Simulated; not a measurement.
Ti: strain energy, fitted

Ti, P6/mmm, a = 4.568 Å, c = 2.825 Å. This isn't the element's structure at ambient conditions. The program: r2SCAN, PAW, 500 eV, Γ-centred 12×12×18 mesh on 3 atoms, Gaussian smearing 0.10 eV; no spin polarisation. Series: biaxial strain in the a-b plane, c and atoms relaxed; x is the strain in per cent. y is the free energy over the unstrained cell, V0 = 17.014 Å³/atom.

| x (%) | y (meV/atom) |
| --- | --- |
| -3.0 | 26.79 |
| -2.0 | ? |
| -1.0 | 2.92 |
| 0.0 | 0.00 |
| 1.0 | 2.86 |
| 2.0 | 11.31 |
| 3.0 | 25.17 |

**Question.** Fit y = c2 x² + c3 x³ to the other rows, turn c2 into a modulus, and predict the missing energy.

**Answer.** Least squares on the rows shown. y = 2.8868 x² − 0.029985 x³. In eV per unit strain² c2 is 28.87; M is the biaxial modulus (E = M V0 ε²): 28.87 × 160.2 / (17.014) = 272 GPa. At x = -2.0 the fit asked for gives 11.79 meV/atom. The run gave 11.79 meV/atom, the same to the digits shown.

Cost: 7 runs of about 16 core-minutes in all, on Arm Neoverse V1 (shared hosts).